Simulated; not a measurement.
# A two-dimensional sheet of HfTe₂: a line through an energy map

How does the energy of a two-dimensional sheet of HfTe₂ (3 atoms in the cell) vary with thickness: height of Te3 above Te1, all heights scaled alike, at lattice constant a of the sheet (both vectors scaled alike) = 3.903 Å?

Program: an electronic-structure code. Level of theory: DFT PBE+D3(BJ), scalar-relativistic, plane waves, PAW. These are calculated values, not measurements.

22 further runs of the same task are left out: 22 set aside as unsound or not needed.

## Step 1: The structure to begin with

Symmetry: P-3m1, No. 164, trigonal system. The conventional cell has a = 3.903 Å, b = 3.903 Å, c = 33.167 Å, α = 90.00°, β = 90.00°, γ = 120.00°. Around Te (site symmetry 3m) lie 3 Hf at 2.77 Å. Hf (site symmetry -3m) is surrounded by 6 Te at 2.77 Å.

Coordinates:

```
CELL_PARAMETERS angstrom
3.90300 0.00000 0.00000
-1.95150 3.38010 0.00000
0.00000 0.00000 33.16728
ATOMIC_POSITIONS crystal
Te 0.66667 0.33333 0.45147
Hf 0.00000 0.00000 0.50000
Te 0.33333 0.66667 0.54853
```

This is the geometry of the first run shown, built on a cell relaxed beforehand with the same method.

## Step 2: What is varied

Atoms count from 1 in the order of the input.

The lattice constant and the thickness of a sheet are varied, nothing relaxed.

First coordinate, lattice constant a of the sheet (both vectors scaled alike): 7 values from 3.591 to 4.215 Å. Second coordinate, thickness: height of Te3 above Te1, all heights scaled alike: 7 values from 3.219 to 3.966 Å.

Nothing else is relaxed. Points are written as (first, second).

## Step 3: Grid point (3.903 Å, 3.219 Å)

Along c the cell is not periodic, so the sheet has no images above or below.

input.yaml

```yaml
crystal:
  lattice:
    - [3.903, 0.0, 0.0]
    - [-1.9515, 3.380097151, 0.0]
    - [0.0, 0.0, 33.167284202]
  atoms:
    - { symbol: Te, position: [0.6666666667, 0.3333333333, 0.4514732653] }
    - { symbol: Hf, position: [0.0, 0.0, 0.5] }
    - { symbol: Te, position: [0.3333333333, 0.6666666667, 0.5485267347] }
  periodic: [true, true, false]
basis:
  ecutwfc: 420
kpoints:
  mp_grid: { grid: [12, 12, 1] }
hamiltonian:
  xc: pbe
  pseudopotentials: { kind: paw, paw: { folder: soft_1 } }
  dispersion: d3bj
scf:
  occupations: { method: gaussian, width: 0.1 }
output:
  forces: true
  stress: true
  eigenvalues: true
```

Launch:

```console
> dft run input.yaml --threads 1 --pin off --max-ram 3072MiB --backend cpu --events-out ev --progress --plain --runs-dir out
```

What it wrote, shortened:

```text
Warning: RAYON_NUM_THREADS=1 ignored (pool sized by the plan → 1); use --threads N
[...]
Pseudopotentials: kind: paw
Pseudopotential: Te, paw, valence charge 16, recommended cutoff 420 eV (normal), <dir>
Pseudopotential: Hf, paw, valence charge 26, recommended cutoff 420 eV (normal), <dir>
Functional definition: PBE
[...]
Crystal: 3 atoms, lattice volume = 437.560 Å³
Basis set: ecut = 420 eV, 8643 PW (Γ), exchange–correlation on 54×54×450 points (8 copies of the dense FFT grid, shifted against one another)
Bands: 35, of which v1, the nominal top of the filled ones, is band 29 counted from 1 (28 counted from 0)
Symmetry: 12 space group operations
Space group: P-3m1 (ITA 164), of the structure as read, at distance tolerance 7.6e-5 Å
k-points: 19 of 144
[...]
SCF iter   1: F=—  HF=-29685.536209 eV  |F-HF|=—  |Δ(HF+E_count)|=         —  Δρ=1.27e-2  dr2=9.95e-1  ethr=1.66e-3  ⟨swp⟩=1.1  Hψ=5162  notcnv=0
[...]
SCF iter   8: F=-29685.323539 eV  HF=-29685.323539 eV  |F-HF|=1.97e-7  |Δ(HF+E_count)|=   7.03e-6  Δρ=3.15e-6  dr2=2.06e-8  ethr=1.72e-10  ⟨swp⟩=19.1  Hψ=5031  notcnv=0
[...]
SCF converged after 8 iterations
Free energy (F): -29685.323539 eV
[...]
E sigma→0 (E₀):  -29685.322089 eV
Entropy (-TS):   -0.002900 eV (-0.967 meV/atom)
Fermi energy:    -4.689187 eV
[...]
--- Forces (eV/Å), atoms counted from 1 ---
  atom   1  Te    -0.00000000     0.00000000    -1.91252246
  atom   2  Hf    -0.00000000     0.00000000     0.00000000
  atom   3  Te    -0.00000000    -0.00000000     1.91252246
[...]
--- 2D stress c σ (N/m, compression-positive) ---
        4.865582       0.000000       0.000000
        0.000000       4.865582       0.000000
        0.000000       0.000000       0.000000
  P = ½ c Tr σ = 4.8656 N/m
--- Band table (eV; the first three rows and the last of 19) ---
[...]
  ° read free of the cell's end (the report's vacuum.weakly_bound_levels)
```

It took 41 s on 1 thread of Arm Neoverse N1, shared host; peak memory 0.66 GiB.

Read from this run: work function 4.69 eV.

## Step 4: The run at (3.903 Å, 3.593 Å)

Changes to input.yaml since step 3:

```diff
@@ -6,5 +6,5 @@
   atoms:
-    - { symbol: Te, position: [0.6666666667, 0.3333333333, 0.4514732653] }
+    - { symbol: Te, position: [0.6666666667, 0.3333333333, 0.4458351794] }
     - { symbol: Hf, position: [0.0, 0.0, 0.5] }
-    - { symbol: Te, position: [0.3333333333, 0.6666666667, 0.5485267347] }
+    - { symbol: Te, position: [0.3333333333, 0.6666666667, 0.5541648206] }
   periodic: [true, true, false]
```

Launch:

```console
> dft run input.yaml --threads 1 --pin off --max-ram 3072MiB --backend cpu --events-out ev --progress --plain --runs-dir out
```

What it wrote, shortened:

```text
Warning: RAYON_NUM_THREADS=1 ignored (pool sized by the plan → 1); use --threads N
[...]
[... 4 set-up lines as earlier in the session ...]
[...]
Crystal: 3 atoms, lattice volume = 437.560 Å³
Basis set: ecut = 420 eV, 8643 PW (Γ), exchange–correlation on 54×54×450 points (8 copies of the dense FFT grid, shifted against one another)
Bands: 35, of which v1, the nominal top of the filled ones, is band 29 counted from 1 (28 counted from 0)
[... 2 set-up lines as earlier in the session ...]
k-points: 19 of 144
[...]
SCF iter   1: F=—  HF=-29685.916835 eV  |F-HF|=—  |Δ(HF+E_count)|=         —  Δρ=1.31e-2  dr2=1.08e0  ethr=1.85e-3  ⟨swp⟩=1.6  Hψ=5035  notcnv=0
[...]
SCF iter   9: F=-29685.667123 eV  HF=-29685.667123 eV  |F-HF|=3.58e-8  |Δ(HF+E_count)|=   3.77e-7  Δρ=1.11e-6  dr2=3.03e-9  ethr=1.72e-10  ⟨swp⟩=18.3  Hψ=3824  notcnv=0
[...]
SCF converged after 9 iterations
Free energy (F): -29685.667123 eV
[...]
E sigma→0 (E₀):  -29685.664647 eV
Entropy (-TS):   -0.004952 eV (-1.651 meV/atom)
Fermi energy:    -4.681246 eV
[...]
--- Forces (eV/Å), atoms counted from 1 ---
  atom   1  Te    -0.00000000     0.00000000     0.00616820
  atom   2  Hf     0.00000000     0.00000000     0.00000000
  atom   3  Te    -0.00000000    -0.00000000    -0.00616820
[...]
--- 2D stress c σ (N/m, compression-positive) ---
        0.006869       0.000000       0.000000
        0.000000       0.006869       0.000000
        0.000000       0.000000       0.000000
  P = ½ c Tr σ = 0.0069 N/m
--- Band table (eV; the first three rows and the last of 19) ---
[...]
  ° read free of the cell's end (the report's vacuum.weakly_bound_levels)
```

Wall time 42 s (1 thread of Arm Neoverse N1, shared host); peak memory 0.66 GiB.

This gives work function 4.68 eV.

## Step 5: Grid point (3.903 Å, 3.717 Å)

Changes to input.yaml since step 4:

```diff
@@ -6,5 +6,5 @@
   atoms:
-    - { symbol: Te, position: [0.6666666667, 0.3333333333, 0.4458351794] }
+    - { symbol: Te, position: [0.6666666667, 0.3333333333, 0.4439658674] }
     - { symbol: Hf, position: [0.0, 0.0, 0.5] }
-    - { symbol: Te, position: [0.3333333333, 0.6666666667, 0.5541648206] }
+    - { symbol: Te, position: [0.3333333333, 0.6666666667, 0.5560341326] }
   periodic: [true, true, false]
```

Launch:

```console
> dft run input.yaml --threads 1 --pin off --max-ram 3072MiB --backend cpu --events-out ev --progress --plain --runs-dir out
```

What it wrote, shortened:

```text
Warning: RAYON_NUM_THREADS=1 ignored (pool sized by the plan → 1); use --threads N
[...]
[... 4 set-up lines as earlier in the session ...]
[...]
Crystal: 3 atoms, lattice volume = 437.560 Å³
Basis set: ecut = 420 eV, 8643 PW (Γ), exchange–correlation on 54×54×450 points (8 copies of the dense FFT grid, shifted against one another)
Bands: 35, of which v1, the nominal top of the filled ones, is band 29 counted from 1 (28 counted from 0)
[... 2 set-up lines as earlier in the session ...]
k-points: 19 of 144
[...]
SCF iter   1: F=—  HF=-29685.903737 eV  |F-HF|=—  |Δ(HF+E_count)|=         —  Δρ=1.33e-2  dr2=1.15e0  ethr=2.00e-3  ⟨swp⟩=1.8  Hψ=4902  notcnv=0
[...]
SCF iter   9: F=-29685.631020 eV  HF=-29685.631020 eV  |F-HF|=2.14e-8  |Δ(HF+E_count)|=   5.69e-7  Δρ=9.55e-7  dr2=4.51e-9  ethr=1.72e-10  ⟨swp⟩=18.4  Hψ=4091  notcnv=0
[...]
SCF converged after 9 iterations
Free energy (F): -29685.631020 eV
[...]
E sigma→0 (E₀):  -29685.629357 eV
Entropy (-TS):   -0.003325 eV (-1.108 meV/atom)
Fermi energy:    -4.668644 eV
[...]
--- Forces (eV/Å), atoms counted from 1 ---
  atom   1  Te     0.00000000     0.00000000     0.57099691
  atom   2  Hf    -0.00000000     0.00000000     0.00000000
  atom   3  Te     0.00000000    -0.00000000    -0.57099691
[...]
--- 2D stress c σ (N/m, compression-positive) ---
       -1.119009       0.000000       0.000000
       -0.000000      -1.119009      -0.000000
        0.000000       0.000000       0.000000
  P = ½ c Tr σ = -1.1190 N/m
--- Band table (eV; the first three rows and the last of 19) ---
[...]
  ° read free of the cell's end (the report's vacuum.weakly_bound_levels)
```

Run time: 40 s. Hardware: 1 thread of Arm Neoverse N1, shared host; peak memory 0.66 GiB.

This gives work function 4.67 eV.

## Step 6: Grid point (3.903 Å, 3.842 Å)

Changes to input.yaml since step 5:

```diff
@@ -6,5 +6,5 @@
   atoms:
-    - { symbol: Te, position: [0.6666666667, 0.3333333333, 0.4439658674] }
+    - { symbol: Te, position: [0.6666666667, 0.3333333333, 0.4420814804] }
     - { symbol: Hf, position: [0.0, 0.0, 0.5] }
-    - { symbol: Te, position: [0.3333333333, 0.6666666667, 0.5560341326] }
+    - { symbol: Te, position: [0.3333333333, 0.6666666667, 0.5579185196] }
   periodic: [true, true, false]
```

Launch:

```console
> dft run input.yaml --threads 1 --pin off --max-ram 3072MiB --backend cpu --events-out ev --progress --plain --runs-dir out
```

What it wrote, shortened:

```text
Warning: RAYON_NUM_THREADS=1 ignored (pool sized by the plan → 1); use --threads N
[...]
[... 4 set-up lines as earlier in the session ...]
[...]
Crystal: 3 atoms, lattice volume = 437.560 Å³
Basis set: ecut = 420 eV, 8643 PW (Γ), exchange–correlation on 54×54×450 points (8 copies of the dense FFT grid, shifted against one another)
Bands: 35, of which v1, the nominal top of the filled ones, is band 29 counted from 1 (28 counted from 0)
[... 2 set-up lines as earlier in the session ...]
k-points: 19 of 144
[...]
SCF iter   1: F=—  HF=-29685.828315 eV  |F-HF|=—  |Δ(HF+E_count)|=         —  Δρ=1.34e-2  dr2=1.26e0  ethr=2.20e-3  ⟨swp⟩=1.8  Hψ=4831  notcnv=0
[...]
SCF iter   9: F=-29685.526045 eV  HF=-29685.526045 eV  |F-HF|=1.23e-8  |Δ(HF+E_count)|=   3.36e-7  Δρ=2.88e-6  dr2=2.21e-8  ethr=1.72e-10  ⟨swp⟩=18.5  Hψ=4297  notcnv=0
[...]
SCF converged after 9 iterations
Free energy (F): -29685.526045 eV
[...]
E sigma→0 (E₀):  -29685.524558 eV
Entropy (-TS):   -0.002974 eV (-0.991 meV/atom)
Fermi energy:    -4.666336 eV
[...]
--- Forces (eV/Å), atoms counted from 1 ---
  atom   1  Te     0.00000000     0.00000000     1.10052903
  atom   2  Hf     0.00000000     0.00000000     0.00000000
  atom   3  Te     0.00000000     0.00000000    -1.10052903
[...]
--- 2D stress c σ (N/m, compression-positive) ---
       -2.014303       0.000000       0.000000
        0.000000      -2.014303       0.000000
        0.000000       0.000000       0.000000
  P = ½ c Tr σ = -2.0143 N/m
--- Band table (eV; the first three rows and the last of 19) ---
[...]
  ° read free of the cell's end (the report's vacuum.weakly_bound_levels)
```

Wall time 41 s (1 thread of Arm Neoverse N1, shared host); peak memory 0.66 GiB.

Read from this run: work function 4.67 eV.

## Step 7: Grid point (3.903 Å, 3.966 Å)

Changes to input.yaml since step 6:

```diff
@@ -6,5 +6,5 @@
   atoms:
-    - { symbol: Te, position: [0.6666666667, 0.3333333333, 0.4420814804] }
+    - { symbol: Te, position: [0.6666666667, 0.3333333333, 0.4402121685] }
     - { symbol: Hf, position: [0.0, 0.0, 0.5] }
-    - { symbol: Te, position: [0.3333333333, 0.6666666667, 0.5579185196] }
+    - { symbol: Te, position: [0.3333333333, 0.6666666667, 0.5597878315] }
   periodic: [true, true, false]
```

Launch:

```console
> dft run input.yaml --threads 1 --pin off --max-ram 3072MiB --backend cpu --events-out ev --progress --plain --runs-dir out
```

What it wrote, shortened:

```text
Warning: RAYON_NUM_THREADS=1 ignored (pool sized by the plan → 1); use --threads N
[...]
[... 4 set-up lines as earlier in the session ...]
[...]
Crystal: 3 atoms, lattice volume = 437.560 Å³
Basis set: ecut = 420 eV, 8643 PW (Γ), exchange–correlation on 54×54×450 points (8 copies of the dense FFT grid, shifted against one another)
Bands: 35, of which v1, the nominal top of the filled ones, is band 29 counted from 1 (28 counted from 0)
[... 2 set-up lines as earlier in the session ...]
k-points: 19 of 144
[...]
SCF iter   1: F=—  HF=-29685.703176 eV  |F-HF|=—  |Δ(HF+E_count)|=         —  Δρ=1.37e-2  dr2=1.41e0  ethr=2.47e-3  ⟨swp⟩=1.8  Hψ=4746  notcnv=0
[...]
SCF iter   9: F=-29685.359885 eV  HF=-29685.359885 eV  |F-HF|=3.40e-9  |Δ(HF+E_count)|=   7.87e-9  Δρ=2.99e-6  dr2=3.75e-8  ethr=1.72e-10  ⟨swp⟩=17.1  Hψ=4410  notcnv=0
[...]
SCF converged after 9 iterations
Free energy (F): -29685.359885 eV
[...]
E sigma→0 (E₀):  -29685.357866 eV
Entropy (-TS):   -0.004037 eV (-1.346 meV/atom)
Fermi energy:    -4.646534 eV
[...]
--- Forces (eV/Å), atoms counted from 1 ---
  atom   1  Te     0.00000000     0.00000000     1.56847268
  atom   2  Hf     0.00000000     0.00000000     0.00000000
  atom   3  Te    -0.00000000     0.00000000    -1.56847268
[...]
--- 2D stress c σ (N/m, compression-positive) ---
       -2.780684       0.000000       0.000000
        0.000000      -2.780684       0.000000
        0.000000       0.000000       0.000000
  P = ½ c Tr σ = -2.7807 N/m
--- Band table (eV; the first three rows and the last of 19) ---
[...]
  ° read free of the cell's end (the report's vacuum.weakly_bound_levels)
```

Run time: 40 s. Hardware: 1 thread of Arm Neoverse N1, shared host; peak memory 0.66 GiB.

From the log: work function 4.65 eV.

## Step 8: Results

| thickness: height of Te3 above Te1, all heights scaled alike (Å) | step | energy (meV/atom) | slope (meV/atom per Å) |
| --- | --- | --- | --- |
| 3.219 | 3 | 115 | −638 |
| 3.343 | – | 50 | −409 |
| 3.468 | – | 12 | −197 |
| 3.593 | 4 | 0 | 2 |
| 3.717 | 5 | 12 | 190 |
| 3.842 | 6 | 47 | 367 |
| 3.966 | 7 | 102 | 523 |

Energies count from the lowest point of the line. Rows without a step come from runs not printed here or follow by symmetry. Slopes come from the forces (and the stress, where the cell changes), not from differences of energies.

In words: The lowest point of the line is at 3.593 Å. A fit to energies and slopes at the lowest point and its two neighbours puts the minimum at 3.5919 Å, with a curvature of about 1600 meV/atom per Å². The highest point computed, at 3.219 Å, lies 115 meV/atom above the lowest. This is one cut through a surface in two coordinates; it holds the lowest point sampled, which need not be a minimum. The gap on the mesh closes on part of the grid. The runs treat Hf, Te without spin-orbit coupling.
